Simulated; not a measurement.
# CoTe2 (Mattagamite) (Pnnm): a series of runs, part 2 of 2

## Step 3: Single point, PBE, collinear spin, ferromagnetic start

The input, input.yaml:

```yaml
crystal:
  lattice:
    - [5.301, 0.0, 0.0]
    - [0.0, 6.298, 0.0]
    - [0.0, 0.0, 3.882]
  atoms:
    - { symbol: Te, position: [0.72, 0.14, 0.5] }
    - { symbol: Te, position: [0.78, 0.64, 0.0] }
    - { symbol: Te, position: [0.28, 0.86, 0.5] }
    - { symbol: Te, position: [0.22, 0.36, 0.0] }
    - { symbol: Co, position: [0.5, 0.5, 0.5], spin: 2.0 }
    - { symbol: Co, position: [0.0, 0.0, 0.0], spin: 2.0 }
hamiltonian:
  xc: pbe
  pseudopotentials: { kind: paw }
magnetization:
  spin_polarized: true
kpoints:
  mp_grid: { grid: [5, 4, 7] }
scf:
  occupations: { method: gaussian, width: 0.014 }
output:
  forces: true
  stress: true
  eigenvalues: true
```

Potentials or basis: built-in PAW.

Command:

```
$ dft run input.yaml --threads 2 --pin off --max-ram 5632MiB --backend cpu --events-out ev --progress --plain --runs-dir out
```

Standard output:

```text
Warning: RAYON_NUM_THREADS=2 ignored (pool sized by the plan → 2); use --threads N
Engine: dft, x86_64-unknown-linux-gnu
Pseudopotentials: kind: paw
Pseudopotential: Te, paw, valence charge 16, recommended cutoff 420 eV (normal), Te.paw
Pseudopotential: Co, paw, valence charge 17, recommended cutoff 420 eV (normal), Co.paw
Functional definition: PBE
  parameter kappa = 0.804
  parameter beta = 0.06672455060314922
  exchange = pbe_x(kappa = kappa, mu = beta*pi^2/3)
  correlation = pbe_c(beta = beta)
Crystal: 6 atoms, lattice volume = 129.603 Å³
Basis set: ecut = 420 eV, 2557 PW (Γ), exchange–correlation on 72×90×54 points (8 copies of the dense FFT grid, shifted against one another)
Bands: 62, of which v1, the nominal top of the filled ones, is band 49 counted from 1 (48 counted from 0)
Symmetry: 8 space group operations
Space group: Pnnm (ITA 58), of the structure as read, at distance tolerance 5.1e-5 Å
Magnetic group: BNS 58.393 (UNI 491), of the structure as read, at distance tolerance 5.1e-5 Å
k-points: 36 of 140
Non-local potential: Te, projectors of the file, l = 0: 2, l = 1: 2, l = 2: 2, l = 3: 2
Non-local potential: Co, projectors of the file, l = 0: 3, l = 1: 2, l = 2: 3, l = 3: 1
PAW form: soft (Blöchl's): semilocal exchange-correlation on the pseudo side does not see the compensation charge
PAW one-centre angular grid: Te, 590 points (default); XC on 64 Gauss nodes
PAW one-centre angular grid: Co, 590 points (default); XC on 64 Gauss nodes
Initial density: superposition of atomic densities (chi_scale 0.1, normalization cell)
Starting moments: Σ|m| = 4 μB on 2 of 6 sites
Initial wavefunctions: pseudopotential atomic-orbital guess
Functional: x = pbe(κ = 0.804, μ = 0.2195149727645171), c = pbe(β = 0.06672455060314922)
SCF iter   1: F=—  HF=-38169.675198 eV  |F-HF|=—  |Δ(HF+E_count)|=         —  Δρ=6.87e-2 (↑4.23e-2 ↓6.87e-2)  dr2=3.74e0  dr2_m=3.31e0  M=1.787 μB ∫|m|=2.092 μB  β_m=0.30  ethr=3.10e-3  ⟨swp⟩=6.9  Hψ=17425  notcnv=0  defer=44
Mixer restart at iter 1: flushing history
preconditioner: auto → Resta (q_TF=auto, 2.604 Å⁻¹)  ε∞=6.9  [insulator: Δε(μ)=0.031 eV  Ē_g=8.716 eV  σ=0.014 eV  W_gap=0.63  n_scr=42 (ndim 8)  ℏωp=21.1 eV  f_vac=0.000  D(μ)=2.42/eV (n_scr^D=10)  ε∞_Penn≈6.9]
spin=Collinear: Resta preconditioning applied to the charge; magnetization (m = ρ↑ − ρ↓) channel mixes plain (no charge-response kernel on spin).
SCF iter   2: F=—  HF=-38171.527697 eV  |F-HF|=—  |Δ(HF+E_count)|=    1.85e0  Δρ=4.75e-2 (↑3.43e-2 ↓4.75e-2)  dr2=2.20e0  dr2_m=1.76e0  M=1.786 μB ∫|m|=2.067 μB  β_m=0.65  ethr=3.10e-3  ⟨swp⟩=2.0  Hψ=5713  notcnv=0  defer=523
SCF iter   3: F=—  HF=-38173.248081 eV  |F-HF|=—  |Δ(HF+E_count)|=    1.72e0  Δρ=2.74e-2 (↑3.59e-3 ↓2.74e-2)  dr2=1.20e0  dr2_m=1.82e-1  M=1.442 μB ∫|m|=1.655 μB  β_m=0.55  ethr=2.25e-3  ⟨swp⟩=2.8  Hψ=6455  notcnv=0  defer=526
SCF iter   4: F=—  HF=-38172.962221 eV  |F-HF|=—  |Δ(HF+E_count)|=   2.86e-1  Δρ=1.17e-2 (↑1.17e-2 ↓4.80e-3)  dr2=1.24e-1  dr2_m=2.59e-2  M=1.394 μB ∫|m|=1.601 μB  β_m=0.57  ethr=1.22e-3  ⟨swp⟩=3.0  Hψ=6713  notcnv=0  defer=513
SCF iter   5: F=—  HF=-38172.992802 eV  |F-HF|=—  |Δ(HF+E_count)|=   3.06e-2  Δρ=7.32e-3 (↑7.32e-3 ↓6.96e-3)  dr2=1.73e-1  dr2_m=2.04e-3  M=1.369 μB ∫|m|=1.560 μB  β_m=0.78  ethr=1.26e-4  ⟨swp⟩=2.0  Hψ=5790  notcnv=0  defer=513
[... 10 lines left out ...]
SCF 1 converged in 15 iterations: F = -38173.103893 eV  dr2 = 1.74e-8
SCF converged after 15 iterations
Magnetization: 1.3879 μB (49.6940 up, 48.3060 down)
Absolute magnetization: 1.5578 μB (∫|ρ↑−ρ↓|, with the PAW one-centre terms)
Spin contamination: 0.0437 ħ² per cell (⟨S²⟩ above its minimum at these occupations)
Per-site moments (μB) at R_I (Å): [(0.01283777497220749, 1.051723552000269), (0.012837774972207757, 1.0517235520002688), (0.01283777497220716, 1.0517235520002686), (0.012837774972207552, 1.051723552000269), (0.6533672796488651, 1.0517235520002686), (0.6533672796488664, 1.0517235520002688)]
Free energy (F): -38173.103893 eV
Harris-Foulkes:  -38173.103893 eV  (|F-HF|=1.43e-8)
Internal energy: -38173.103477 eV  (E = F + TS)
E sigma→0 (E₀):  -38173.103685 eV
Entropy (-TS):   -0.000415 eV (-0.069 meV/atom)
Fermi energy:    13.611017 eV
--- Per-component energies (eV) ---
  E_band       = -1450.063165
  E_kinetic    = 1635.260954
  E_local      = -11614.886562  (includes V_loc(G=0)·N_el)
  E_nonlocal   = -321.625916
  E_hartree    = 6095.608409
  E_xc         = -816.574329
  E_vxc        = -829.169638  (∫ρ·V_xc dr)
  E_paw        = -21687.847687  (= ΣΔE_a)
  E_vpaw       = -2510.845273  (= ΣTr[D̂ρ^β])
  E_aug_tail   = -0.000597  (compensation charges beyond the density's cutoff)
  E_ewald      = -11463.037749
  E_smearing   = -0.000415  (= −TS)
  E_closure    = -0.000000  (closes the sum)
  Σ components = -38173.103893   (vs F -38173.103893, Δ=0.00e0)
--- Forces (eV/Å), atoms counted from 1 ---
  atom   1  Te     0.32683976    -0.09624181     0.00000000
  atom   2  Te    -0.32683976    -0.09624181     0.00000000
  atom   3  Te    -0.32683976     0.09624181     0.00000000
  atom   4  Te     0.32683976     0.09624181     0.00000000
  atom   5  Co     0.00000000     0.00000000     0.00000000
  atom   6  Co     0.00000000    -0.00000000     0.00000000
  max |Σ_I F_I| component: 1.11e-16 eV/Å
--- Stress (GPa, compression-positive) ---
        2.187466       0.000000      -0.000000
        0.000000       1.997411      -0.000000
       -0.000000      -0.000000       1.946568
  P = ⅓ Tr σ = 2.0438 GPa (20.438 kbar)
--- Band table (eV; the first three rows and the last of 72) ---
  k-point 0 ↑: bands = ["-81.6971", "-81.6970", "-45.1114", "-45.1114", "-44.9787", "-44.9786", "-44.9382", "-44.9382", "-24.1677", "-24.1647", "-24.1138", "-24.1065", "-24.1014", "-24.0935", "-24.0894", "-24.0875", "-24.0872", "-24.0814", "-24.0758", "-24.0688", "-24.0171", "-24.0114", "-24.0108", "-24.0093", "-24.0053", "-24.0027", "-24.0023", "-24.0005", "-0.8730", "1.6190", "2.0624", "2.7259", "6.6281", "7.8260", "9.1817", "9.2041", "10.0902", "10.1416", "10.2116", "10.3177", "10.3251", "11.5015", "11.6337", "11.6749", "11.6858", "11.9003", "12.0248", "12.9078", "13.1246", "14.6618", "14.9786", "15.3899", "15.4551", "16.0939", "16.6190", "17.5557", "18.7234", "18.7515", "18.9317", "19.9874", "20.2871", "20.8677"]
  k-point 1 ↑: bands = ["-81.6971", "-81.6970", "-45.1114", "-45.1114", "-44.9787", "-44.9786", "-44.9384", "-44.9383", "-24.1673", "-24.1647", "-24.1135", "-24.1069", "-24.1013", "-24.0929", "-24.0894", "-24.0891", "-24.0866", "-24.0823", "-24.0749", "-24.0690", "-24.0158", "-24.0114", "-24.0101", "-24.0090", "-24.0042", "-24.0033", "-24.0015", "-24.0013", "-0.7138", "1.6163", "2.1615", "2.7753", "6.8107", "7.8096", "9.0604", "9.2499", "9.3928", "9.9727", "10.2385", "10.2984", "10.5438", "11.2891", "11.4912", "11.6034", "11.6711", "11.6788", "12.2037", "12.8069", "13.0261", "13.8321", "14.3949", "15.1991", "15.2430", "15.9300", "17.2642", "17.5562", "18.2021", "19.9219", "20.1801", "20.3166", "20.5015", "20.8896"]
  k-point 2 ↑: bands = ["-81.6970", "-81.6970", "-45.1114", "-45.1114", "-44.9786", "-44.9786", "-44.9386", "-44.9386", "-24.1664", "-24.1647", "-24.1126", "-24.1081", "-24.1006", "-24.0925", "-24.0913", "-24.0884", "-24.0869", "-24.0840", "-24.0731", "-24.0695", "-24.0129", "-24.0111", "-24.0087", "-24.0083", "-24.0045", "-24.0039", "-24.0017", "-23.9997", "-0.2598", "1.5008", "2.4208", "2.8747", "7.2651", "7.6110", "8.8533", "9.0554", "9.2010", "9.5322", "9.5909", "10.2098", "10.4811", "10.9861", "11.3576", "11.4191", "11.6419", "11.7567", "12.2486", "12.3856", "13.2148", "13.2367", "13.4389", "14.4461", "14.7052", "15.3446", "16.4400", "18.4387", "19.2047", "19.6574", "19.9629", "21.5151", "21.8195", "22.2961"]
  k-point 35 ↓: bands = ["-80.9210", "-80.9210", "-44.3590", "-44.3590", "-44.2068", "-44.2068", "-44.1896", "-44.1896", "-24.1554", "-24.1554", "-24.1064", "-24.1064", "-24.0876", "-24.0876", "-24.0802", "-24.0802", "-24.0765", "-24.0765", "-24.0649", "-24.0649", "-24.0082", "-24.0082", "-24.0034", "-24.0034", "-24.0017", "-24.0017", "-23.9976", "-23.9976", "1.2717", "1.2717", "2.1712", "2.1712", "6.9266", "6.9266", "7.6423", "7.6423", "10.3894", "10.3894", "10.8527", "10.8527", "11.2298", "11.2298", "11.8324", "11.8324", "12.3386", "12.3386", "12.4142", "12.4142", "14.0277", "14.0277", "14.4823", "14.4823", "15.1678", "15.1678", "17.6117", "17.6117", "18.2983", "18.2983", "19.9277", "19.9277", "20.8509", "20.8509"]
```

Wall time 14 s (2 threads of Intel Xeon 6975P-C (Granite Rapids), shared host); peak memory 0.79 GiB.

What came out:

* Free energy: -38173.1039 eV
* Pressure: 2.0 GPa
* Largest force: 0.341 eV/Å
* Band gap on the k mesh: none (metal or under the smearing width)
* Net moment: 1.39 μB per cell
* Absolute moment: 1.56 μB per cell
* Site moments: Te +0.01; Co +0.65 μB

Forces in eV/Å, atoms in the order of the input:
```
Te   0.327 -0.096  0.000
Te  -0.327 -0.096  0.000
Te  -0.327  0.096  0.000
Te   0.327  0.096  0.000
Co   0.000  0.000  0.000
Co   0.000  0.000  0.000
```

Spin-orbit coupling is left out, which matters for the levels of Te.
